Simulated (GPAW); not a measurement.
# Ga2O3 (P1) in GPAW: single point with PBE

Aim: the single point of Ga2O3 with PBE.

All numbers are computed with GPAW 26.7.0; they aren't measurements. Logs are shortened: lines on timing, memory, paths and dates and some standing lists are left out, and cuts for length are marked. The log counts tension as positive stress, the text compression.

## Step 1: The cell of the first run

The typed cell holds 10 atoms: a = 5.194 Å, b = 5.408 Å, c = 5.506 Å, α = 56.08°, β = 53.68°, γ = 54.68°.

## Step 2: Single point, PBE (cell sheared at random, sigma 0.03, atoms nudged by 0.01 Å)

Contents of run.py:

```python
from ase import Atoms
from ase.dft.bandgap import bandgap
from ase.io import write
from ase.units import GPa
from gpaw import GPAW, PW

atoms = Atoms(['Ga', 'Ga', 'Ga', 'Ga', 'O', 'O', 'O', 'O', 'O', 'O'],
              cell=[[2.31792125, 1.25812645, 4.47426622],
                    [-2.55099343, 1.42869694, 4.54915012],
                    [0.0311823, -3.00436059, 4.61370793]],
              scaled_positions=[[0.35532441, 0.35765176, 0.35486328],
                                [0.14258232, 0.14427422, 0.14809317],
                                [0.64684635, 0.64193288, 0.64522376],
                                [0.85928943, 0.85230765, 0.85449679],
                                [0.55159001, 0.94817659, 0.25058366],
                                [0.2498911, 0.55249629, 0.94857095],
                                [0.94469321, 0.25448621, 0.54970061],
                                [0.44761172, 0.05485042, 0.74694518],
                                [0.74921867, 0.44349733, 0.05594139],
                                [0.05295279, 0.75032667, 0.44558121]],
              pbc=True)

calc = GPAW(mode=PW(550),
            xc='PBE',
            kpts={'size': (4, 4, 4), 'gamma': True},
            occupations={'name': 'fermi-dirac', 'width': 0.05},
            nbands=44,
            maxiter=120,
            txt='gpaw.txt')
atoms.calc = calc
energy = atoms.get_potential_energy()
forces = atoms.get_forces()
stress = atoms.get_stress()
calc.write('gs.gpw')
write('result.traj', atoms)
print(f'Energy: {energy:.6f} eV')
print('Forces (eV/A):')
print(forces.round(4))
print('Stress (GPa):', (stress / GPa).round(3))
print('Fermi level:', round(calc.get_fermi_level(), 4), 'eV')
print(f'Gap: {bandgap(calc)[0]:.4f} eV, direct: {bandgap(calc, direct=True)[0]:.4f} eV')
```

Potentials or basis: GPAW PAW data sets (gpaw-data 1.2.1), pw.

The run is started by

```bash
$ OMP_NUM_THREADS=1 python run.py
```

gpaw.txt:

```text
__  _  _
 | _ |_)|_||  |
 |__||  | ||/\| - 26.7.0

Input parameters:
  mode=PW(ecut=550.0),
  kpts=MonkhorstPack(size=(4, 4, 4), gamma=True),
  maxiter=120,
  nbands=44,
  occupations=Occupations(name='fermi-dirac', width=0.05),
  xc=XC(name='PBE')

Diagonalizing LCAO Hamiltonian
Converting LCAO to pw mode

            Ga

          O Ga
                O
         O
               O
        O
            GaO

            Ga

Atoms  # Å, Bohr magnetons
|   | symbol |         x |         y |         z |    initial magnetic moments |
|---|--------|-----------|-----------|-----------|-----------------------------|
| 0 |     Ga | -0.077688 | -0.108118 |  4.854063 | ( 0.0000,  0.0000,  0.0000) |
| 1 |     Ga | -0.032930 | -0.059415 |  1.977535 | ( 0.0000,  0.0000,  0.0000) |
| 2 |     Ga | -0.118108 | -0.207543 |  8.791286 | ( 0.0000,  0.0000,  0.0000) |
| 3 |     Ga | -0.155821 | -0.268432 | 11.664364 | ( 0.0000,  0.0000,  0.0000) |
| 4 |      O | -1.132436 |  1.295783 |  7.937478 | ( 0.0000,  0.0000,  0.0000) |
| 5 |      O | -0.800608 | -1.746105 |  8.007897 | ( 0.0000,  0.0000,  0.0000) |
| 6 |      O |  1.557673 | -0.099372 |  7.920663 | ( 0.0000,  0.0000,  0.0000) |
| 7 |      O |  0.920897 | -1.602576 |  5.698444 | ( 0.0000,  0.0000,  0.0000) |
| 8 |      O |  0.607015 |  1.408167 |  5.627837 | ( 0.0000,  0.0000,  0.0000) |
| 9 |      O | -1.777444 | -0.200076 |  5.706055 | ( 0.0000,  0.0000,  0.0000) |

Unit cell  # Å
| periodic |         x |         y |        z |  lengths |    angles |
|----------|-----------|-----------|----------|----------|-----------|
|      yes |  2.317921 |  1.258126 | 4.474266 | 5.193717 | 56.075743 |
|      yes | -2.550993 |  1.428697 | 4.549150 | 5.407727 | 53.683783 |
|      yes |  0.031182 | -3.004361 | 4.613708 | 5.505766 | 54.678098 |

Number of symmetries: 1
Symmetry operations  # r_c * U_cc + t_c -> r_c
|   | kind |            matrix            |
|---|------|------------------------------|
| 0 |  E   |  1, 0, 0,  0, 1, 0,  0, 0, 1 |

BZ-sampling:
  Number of BZ points: 64
  Number of IBZ points: 36

  Monkhorst-Pack size: [4, 4, 4]
  Monkhorst-Pack shift: [0.125, 0.125, 0.125]

K-points  # in reciprocal-cell coordinates
|     |                                coordinates |     weight |
|-----|--------------------------------------------|------------|
|   0 | (  0.00000000,   0.00000000,   0.00000000) | 0.01562500 |
|   1 | (  0.00000000,   0.00000000,   0.25000000) | 0.03125000 |
|   2 | (  0.00000000,   0.00000000,   0.50000000) | 0.01562500 |
|   3 | (  0.00000000,   0.25000000,  -0.25000000) | 0.03125000 |
|   4 | (  0.00000000,   0.25000000,   0.00000000) | 0.03125000 |
|   5 | (  0.00000000,   0.25000000,   0.25000000) | 0.03125000 |
|   6 | (  0.00000000,   0.25000000,   0.50000000) | 0.03125000 |
|   7 | (  0.00000000,   0.50000000,   0.00000000) | 0.01562500 |
|   8 | (  0.00000000,   0.50000000,   0.25000000) | 0.03125000 |
|   9 | (  0.00000000,   0.50000000,   0.50000000) | 0.01562500 |
| ... |                                            |            |
|  35 | (  0.50000000,   0.50000000,   0.50000000) | 0.01562500 |

Plane wave coefficients: 2828
Cutoff: 550.0 eV

Spin-components: 1 (collinear spins)
Bands:           44
Projectors:      50
Spin-degeneracy: 2
Datatype:        complex128

Parallelization:
  kpt:    1
  domain: 1
  band:   1

Density:
  Valence electrons: 48.0
  Components: 1
  Grid points: [30 30 30]
  Charge: 0.0  # |e|

Potential:
  Grid points: [30 30 30]

species:
  Ga:
    name:    Gallium
    Z:       31.0
    valence: 3
    core:    28
    charge:  0.0  # [|e|]
    compensation charges:
      type: gauss
      rc: 0.37  # [Å]
      lmax: 2
    cutoffs:
      filter: 2.06  # [Å]
      core: 4.17  # [Å]
    projectors
    | kind |    occ | energy [eV] | rcut [Å] |
    |------|--------|-------------|----------|
    |   4s |  2.000 |      -8.945 |    1.164 |
    |   4p |  1.000 |      -2.580 |    1.164 |
    |    s |        |      18.266 |    1.164 |
    |    p |        |      24.631 |    1.164 |
    |    d |        |       0.000 |    1.164 |

    Using partial waves for Ga as LCAO basis

  O:
    name:    Oxygen
    Z:       8.0
    valence: 6
    core:    2
    charge:  0.0  # [|e|]
    compensation charges:
      type: gauss
      rc: 0.21  # [Å]
      lmax: 2
    cutoffs:
      filter: 1.17  # [Å]
      core: 0.83  # [Å]
    projectors
    | kind |    occ | energy [eV] | rcut [Å] |
    |------|--------|-------------|----------|
    |   2s |  2.000 |     -23.961 |    0.688 |
    |   2p |  4.000 |      -9.029 |    0.598 |
    |    s |        |       3.251 |    0.688 |
    |    p |        |      18.182 |    0.598 |
    |    d |        |       0.000 |    0.619 |

    Using partial waves for O as LCAO basis

Reference energy: -223783.799923  # eV

eigensolver:
  PPCG
  Converge bands: occupied
  niter=2

density mixing:
  MSR1-Mixer
  Pratt-step length: 0.05
  Maximum mixing coefficient: 0.75
  Old densities: 10
  SVD Regularization: 0.005
  Good broyden scale: 1.0
  Trust region scale: 1.0
  Backstep threshold: 4.0
  History deletion threshold: 6.0
  Fourier metric: weight=20.0, sigma=0.015

occupation numbers:
  Fermi-Dirac:
    width: 0.0500  # eV

poisson solver:
  ecut: 4400.0  # eV

xc functional:
  name: PBE with 2 nearest neighbor stencil

convergence criteria:
- Maximum [total energy] change in last 3 cyles: 0.0005 eV / valence electron
- Maximum integral of absolute [dens]ity change: 0.0001 electrons / valence electron
- Maximum integral of absolute [eigenst]ate change: 4e-08 eV^2 / valence electron
maximum number of iterations: 120

SCF iterations
|iter     | |      energy | eigst |  dens |
|---------|-|-------------|-------|-------|
|iter:   1| |  -66.963254 | +0.05 |       |
|iter:   2| |  -64.897496 | -1.74 | -0.69 |
|iter:   3| |  -58.977774 | -0.79 | -0.74 |
|iter:   4| |  -58.962736 | -2.81 | -1.34 |
|iter:   5| |  -58.969168c| -3.59 | -1.64 |
|iter:   6| |  -58.969293c| -4.53 | -2.67 |
|iter:   7| |  -58.969144c| -5.27 | -2.97 |
|iter:   8| |  -58.969174c| -6.31 | -3.33 |
|iter:   9| |  -58.969174c| -7.75c| -4.26c|

Converged in 9 steps
Energy contributions relative to reference atoms: (reference = -223783.799923)

Energy contributions:
  Kinetic:         139.822019
  Coulomb:        -119.854884
  Zero:              1.032439
  External:          0.000000
  Xc:              -79.968748
  Entropy:          -0.000000
  Spinorbit:         0.000000
  ----------------------------
  Free energy:     -58.969174
  Extrapolated:    -58.969174

dipole moment: (-0.171364, -0.319084, 0.595863)  # |e|*Ang

Fermi level: 6.988
Eigenvalues  # (at kpt = [0.000, 0.000, 0.000])
| band index |      eig [eV] | occ [0-2] |
|------------|---------------|-----------|
|          0 |       -13.253 |     2.000 |
|        ... |               |           |
|         16 |         4.772 |     2.000 |
|         17 |         4.988 |     2.000 |
|         18 |         5.140 |     2.000 |
|         19 |         5.356 |     2.000 |
|         20 |         5.410 |     2.000 |
|         21 |         5.478 |     2.000 |
|         22 |         5.739 |     2.000 |
|         23 |         5.782 |     2.000 |
|         24 |         8.650 |     0.000 |
|         25 |        12.480 |     0.000 |
|         26 |        12.718 |     0.000 |
|         27 |        14.916 |     0.000 |
|         28 |        15.296 |     0.000 |
|         29 |        16.102 |     0.000 |
|         30 |        16.223 |     0.000 |
|         31 |        16.543 |     0.000 |
|        ... |               |           |
|         43 |        23.633 |     0.000 |

Gap: 2.705 eV
Transition (v -> c):
  (s=0, k=3, n=23, [0.00, 0.25, -0.25]) -> (s=0, k=0, n=24, [0.00, 0.00, 0.00])
Direct/indirect transitions are different
Direct gap: 2.868 eV
Transition at: (s=0, k=0, n=23, [0.00, 0.00, 0.00])

Forces  # eV/Ang
|        x |        y |        z |
|----------|----------|----------|
|  0.59909 | -1.17206 | -0.80295 |  # Ga   0
|  0.37468 | -0.01545 |  0.43932 |  # Ga   1
| -0.97986 |  0.83106 |  0.58137 |  # Ga   2
| -0.62902 |  0.32614 | -0.48202 |  # Ga   3
|  0.20689 | -0.01015 |  0.15120 |  # O    4
|  0.18377 | -0.83621 | -0.17200 |  # O    5
|  0.47382 | -0.18511 | -0.45238 |  # O    6
|  0.00105 | -0.23382 | -0.09424 |  # O    7
| -0.12348 |  1.49060 |  0.37093 |  # O    8
| -0.10691 | -0.19503 |  0.46083 |  # O    9

Stress tensor  # eV/Ang^3
|         x |         y |         z |
|-----------|-----------|-----------|
| -0.107903 | -0.070023 | -0.029465 |
| -0.070023 | -0.043488 | -0.045614 |
| -0.029465 | -0.045614 | -0.004411 |

# Writing to gs.gpw (mode='')
```

stdout:

```text
Energy: -58.969174 eV
Forces (eV/A):
[[ 5.9910e-01 -1.1721e+00 -8.0300e-01]
 [ 3.7470e-01 -1.5500e-02  4.3930e-01]
 [-9.7990e-01  8.3110e-01  5.8140e-01]
 [-6.2900e-01  3.2610e-01 -4.8200e-01]
 [ 2.0690e-01 -1.0200e-02  1.5120e-01]
 [ 1.8380e-01 -8.3620e-01 -1.7200e-01]
 [ 4.7380e-01 -1.8510e-01 -4.5240e-01]
 [ 1.0000e-03 -2.3380e-01 -9.4200e-02]
 [-1.2350e-01  1.4906e+00  3.7090e-01]
 [-1.0690e-01 -1.9500e-01  4.6080e-01]]
Stress (GPa): [-17.288  -6.967  -0.707  -7.308  -4.721 -11.219]
Fermi level: 6.9878 eV
Gap: 2.7048 eV, direct: 2.8677 eV
```

Wall time 92 s (1 thread of Arm Neoverse V2, shared host); peak memory 0.27 GiB.

The run converged, but some of its settings lie outside the range that counts as converged, so its numbers aren't taken as properties of the crystal.

What came out:

```yaml
Free_energy: -58.9692 eV
Pressure: 8.3 GPa
Largest_force: 1.542 eV/Å
Band_gap_on_the_k_mesh: 2.70 eV, indirect (least direct gap 2.87 eV)
```

Caveat: the k mesh is coarse; the cutoff is short for stress and forces, so pressures can be off by a GPa or more.
